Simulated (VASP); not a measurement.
# FeBiO3 (R-3m) in VASP: further runs, part 2 of 2

VASP 6.6.1.

## Step 3: Single point, PBEsol+U, collinear spin, twin_end start

File INCAR:

```
SYSTEM = FeBiO3
  ALGO = Fast
  EDIFF = 1E-6
  ENCUT = 520
  GGA = PS
  ISIF = 2
  ISMEAR = 0
  ISPIN = 2
  LASPH = .True.
  LCHARG = .False.
  LDAU = .True.
  LDAUJ = 0 0 0
  LDAUL = 2 -1 -1
  LDAUPRINT = 1
  LDAUTYPE = 2
  LDAUU = 3 0 0
  LMAXMIX = 4
  LORBIT = 11
  LREAL = .False.
  LWAVE = .False.
  MAGMOM = 3.93 -0.02 0.14 0.14 0.14
  NBANDS = 32
  NELM = 150
  PREC = Accurate
  SIGMA = 0.05
```

File KPOINTS:

```
k-points
0
Gamma
  5 5 5
  0 0 0
```

File POSCAR:

```
FeBiO3
1.0
    2.7847132500      1.6077549500      2.2975622900
   -2.7847132500      1.6077549500      2.2975622900
    0.0000000000     -3.2155098900      2.2975622900
Fe Bi O
1 1 3
Direct
    0.5000000000      0.5000000000      0.5000000000
    0.0000000000      0.0000000000      0.0000000000
    0.0000000000      0.5000000000      0.5000000000
    0.5000000000      0.0000000000      0.5000000000
    0.5000000000      0.5000000000      0.0000000000
```

Potentials or basis: VASP PAW PBE potentials, release 64 (Fe, Bi_d, O).

Started as:

```console
cat potpaw_PBE.64/Fe/POTCAR potpaw_PBE.64/Bi_d/POTCAR potpaw_PBE.64/O/POTCAR > POTCAR
mpirun -np 1 vasp_std > vasp.out
```

OUTCAR:

```text
SYSTEM = FeBiO3
   EDIFF = 1E-6
   ENCUT = 520
   GGA = PS
   ISIF = 2
   ISMEAR = 0
   ISPIN = 2
   LASPH = .True.
   LORBIT = 11
   LREAL = .False.
   NELM = 150
   PREC = Accurate

 ion  position               nearest neighbor table
   1  0.500  0.500  0.500-   5 1.98   5 1.98   3 1.98   4 1.98   4 1.98   3 1.98   2 3.41   2 3.41
                             2 3.41   2 3.41   2 3.41   2 3.41   2 3.45   2 3.45
   2  0.000  0.000  0.000-   5 2.78   5 2.78   3 2.78   3 2.78   4 2.78   4 2.78   3 2.80   3 2.80
                             4 2.80   4 2.80   5 2.80   5 2.80   1 3.41   1 3.41   1 3.41   1 3.41
   3  0.000  0.500  0.500-   1 1.98   1 1.98   2 2.78   2 2.78   2 2.80   2 2.80
   4  0.500  0.000  0.500-   1 1.98   1 1.98   2 2.78   2 2.78   2 2.80   2 2.80
   5  0.500  0.500  0.000-   1 1.98   1 1.98   2 2.78   2 2.78   2 2.80   2 2.80

  LATTYP: Found a trigonal (rhomboedric) cell.
 ALAT       =     3.9519990295
 COS(alpha) =     0.0069815895

  Lattice vectors:

 A1 = (   2.7847132500,   1.6077549500,   2.2975622900)
 A2 = (  -2.7847132500,   1.6077549500,   2.2975622900)
 A3 = (   0.0000000000,  -3.2155098900,   2.2975622900)

Analysis of symmetry for initial positions (statically):
=====================================================================
 Subroutine PRICEL returns:
 Original cell was already a primitive cell.

 Routine SETGRP: Setting up the symmetry group for a
 trigonal (rhombohedral) supercell.

 Subroutine GETGRP returns: Found 12 space group operations
 (whereof 12 operations were pure point group operations)
 out of a pool of 12 trial point group operations.

The static configuration has the point symmetry D_3d.

Analysis of symmetry for dynamics (positions and initial velocities):
=====================================================================
 Subroutine PRICEL returns:
 Original cell was already a primitive cell.

 Routine SETGRP: Setting up the symmetry group for a
 trigonal (rhombohedral) supercell.

 Subroutine GETGRP returns: Found 12 space group operations
[... 210 lines left out ...]
 Fermi energy:         7.0242048192

 spin component 1

 k-point     1 :       0.0000    0.0000    0.0000
  band No.  band energies     occupation
      1     -17.2595      1.00000
      2     -17.2595      1.00000
      3     -17.1985      1.00000
      4     -17.1971      1.00000
      5     -17.1971      1.00000
      6     -12.6752      1.00000
[... 654 lines left out ...]
     31      20.8073      0.00000
     32      20.9309      0.00000
 Fermi energy:         7.0242048192

 spin component 2

 k-point     1 :       0.0000    0.0000    0.0000
  band No.  band energies     occupation
      1     -17.2502      1.00000
      2     -17.2502      1.00000
      3     -17.1935      1.00000
      4     -17.1924      1.00000
      5     -17.1924      1.00000
      6     -12.3168      1.00000
[... 654 lines left out ...]
     31      20.9355      0.00000
     32      21.0516      0.00000

------------------------ aborting loop because EDIFF is reached ----------------------------------------

  FORCE on cell =-STRESS in cart. coord.  units (eV):
  Direction    XX          YY          ZZ          XY          YZ          ZX
  --------------------------------------------------------------------------------------
  -------------------------------------------------------------------------------------
  Total       -2.8282639     -2.8282639     -3.3683826      0.0000000     -0.0000000      0.0000000
  in kB      -73.4195348    -73.4195350    -87.4405984      0.0000000     -0.0000001      0.0000000
  external PRESSURE =     -78.0932227 kB  Pullay stress =       0.0000000 kB

 VOLUME and BASIS-vectors are now :
 -----------------------------------------------------------------------------
  energy-cutoff  :      520.00
  volume of cell :       61.72
      direct lattice vectors                 reciprocal lattice vectors
     2.784713250  1.607754950  2.297562290     0.179551701  0.103664223  0.145081304
    -2.784713250  1.607754950  2.297562290    -0.179551701  0.103664223  0.145081304
     0.000000000 -3.215509890  2.297562290     0.000000000 -0.207328445  0.145081304

 POSITION                                       TOTAL-FORCE (eV/Angst)
 -----------------------------------------------------------------------------------
      0.00000      0.00000      3.44634         0.000000     -0.000000      0.000000
      0.00000      0.00000      0.00000         0.000000     -0.000000     -0.000000
     -1.39236     -0.80388      2.29756        -0.000000      0.000000     -0.000000
      1.39236     -0.80388      2.29756        -0.000000     -0.000000     -0.000000
      0.00000      1.60775      2.29756         0.000000     -0.000000     -0.000000
 -----------------------------------------------------------------------------------
    total drift:                               -0.000000      0.000000      0.000000

  FREE ENERGIE OF THE ION-ELECTRON SYSTEM (eV)
  ---------------------------------------------------
  free  energy   TOTEN  =       -32.5074050259 eV

  energy  without entropy=      -32.5049365530  energy(sigma->0) =      -32.50617079

 total charge

# of ion       s       p       d       tot
------------------------------------------
    1        0.405   0.625   5.877   6.907
    2        1.653   0.683   9.964  12.300
    3        1.568   3.385   0.000   4.953
    4        1.568   3.385   0.000   4.953
    5        1.568   3.385   0.000   4.953
--------------------------------------------------
tot          6.763  11.462  15.841  34.066

 magnetization (x)

# of ion       s       p       d       tot
------------------------------------------
    1        0.027   0.044   4.204   4.275
    2        0.002   0.020  -0.000   0.022
    3        0.013   0.180   0.000   0.193
    4        0.013   0.180   0.000   0.193
    5        0.013   0.180   0.000   0.193
--------------------------------------------------
tot          0.069   0.603   4.203   4.876
```

OSZICAR:

```text
N       E                     dE             d eps       ncg     rms          rms(c)
DAV:   1     0.454335235894E+03    0.45434E+03   -0.19390E+04  2448   0.156E+03
DAV:   2     0.152992433183E+02   -0.43904E+03   -0.40775E+03  2568   0.439E+02
DAV:   3    -0.395153678725E+02   -0.54815E+02   -0.53256E+02  2816   0.161E+02
[... 13 lines left out ...]
RMM:  17    -0.325073751785E+02    0.13479E-04   -0.53214E-04  2936   0.164E-01    0.270E-01
RMM:  18    -0.325074196402E+02   -0.44462E-04   -0.12697E-04  3127   0.734E-02    0.124E-01
RMM:  19    -0.325074119016E+02    0.77386E-05   -0.26596E-05  3134   0.344E-02    0.354E-02
RMM:  20    -0.325074041419E+02    0.77597E-05   -0.16767E-05  2894   0.268E-02    0.260E-02
RMM:  21    -0.325074050259E+02   -0.88401E-06   -0.40318E-06  2451   0.156E-02
   1 F= -.32507405E+02 E0= -.32506171E+02  d E =-.246847E-02  mag=     4.9970
```

stdout:

```text
POSCAR found type information on POSCAR FeBiO
 POSCAR found :  3 types and       5 ions
 scaLAPACK will be used
 -----------------------------------------------------------------------------
|                                                                             |
|                                                                             |
|     You enforced a specific xc type in the INCAR file but a different       |
|     I HOPE YOU KNOW WHAT YOU ARE DOING!                                     |
|                                                                             |
 -----------------------------------------------------------------------------

 LDA part: xc-table for (Slater+PW92), standard interpolation
 POSCAR, INCAR and KPOINTS ok, starting setup
 FFT: planning ... GRIDC
 FFT: planning ... GRID_SOFT
 FFT: planning ... GRID
 WAVECAR not read
 entering main loop
```

It took 2.3 min on 1 thread of Intel Xeon Platinum 8488C (Sapphire Rapids), shared host; peak memory 0.21 GiB.

What came out:

```
Free energy                                           : -32.5074 eV
Pressure                                              : -7.8 GPa
Band gap on the k mesh                                : 0.05 eV, indirect (least direct gap 0.87 eV)
Net moment                                            : 5.00 μB per cell
Site moments                                          : Fe +4.28; Bi +0.02; O +0.19 μB
Valence electrons inside the program's atomic spheres : Fe 6.91; Bi 12.30; O 4.95
```

Eigenvalues of the final occupation matrices:
```csv
site,spin,trace,eigenvalues
site 1 d,1,5.06,0.98 0.98 0.98 1.06 1.06
site 1 d,2,0.85,0.10 0.10 0.10 0.28 0.28
```

Caveat: the PAW data sets were made with another functional, which shifts forces and pressure a little; spin-orbit coupling is left out, which as a rule narrows the gap of such compounds by several tenths of an eV; an odd mesh through Γ misses points on the zone boundary, where band edges often lie; a cell with one magnetic atom can't hold antiferromagnetic order, which such compounds often take. The state reached can hang on the start; a lower one may exist.
